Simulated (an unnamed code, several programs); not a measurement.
Rb2PtC2 (P-3m1) from a database structure, relaxed with r2SCAN in the unnamed code (plane waves, PAW): it is trigonal, P-3m1 (No. 164); conventional cell a = 5.388 Å, c = 5.221 Å, 26.25 Å³ an atom. Around Rb lie 6 C at 3.15–3.58 Å; around Pt lie 2 C at 1.98 Å; around C lie 1 C at 1.26 Å and 1 Pt at 1.98 Å and 6 Rb at 3.15–3.58 Å. The cell was then scaled with its shape and fractional coordinates held, which makes it stiffer than a relaxed compression. Spin-unpolarised throughout; all numbers are computed.

```tsv
V (Å³/atom)	E (meV/atom)
24.672	19.22
25.460	4.55
26.247	0.00
27.822	15.58
```

Task: Pass a cubic E = c₀ + c₁u + c₂u² + c₃u³, with u = V − 26.050 Å³, through these points.

Result: c₀ = 0.27, c₁ = -2.783, c₂ = 7.298, c₃ = -0.4805 (meV and Å³).

Task: Where is the minimum, and what bulk modulus follows?

Result: dE/du = 0 at u = +0.194, so V₀ = 26.24 Å³. B = V₀ d²E/dV² = 26.24 × (2c₂ + 6c₃u) = 26.24 × 14.036 = 368 meV/Å³, and 1 meV/Å³ is 0.16022 GPa: 59 GPa. A third-order Birch-Murnaghan fit to all five points gives 26.25 Å³ and 59 GPa.

Task: Predict the energy and the pressure at the withheld volume, 27.035 Å³.

Result: With u = +0.985: E ≈ 4.15 meV and P = −dE/dV ≈ -1.63 GPa. The run gives 4.10 meV and, from its stress, -1.62 GPa.

Time and hardware: 5 of the runs behind this (r2SCAN single point; inputs of 5 atoms) needed 5.1 to 5.4 s of wall time each (median 5.3 s), on 2 threads of Arm Neoverse V2. Launch command: `dft run input.yaml --threads 2 --pin off --max-ram 3686MiB --backend cpu --events-out ev --progress --plain --runs-dir out`. The hosts were shared with other jobs. The unnamed code was a development build.
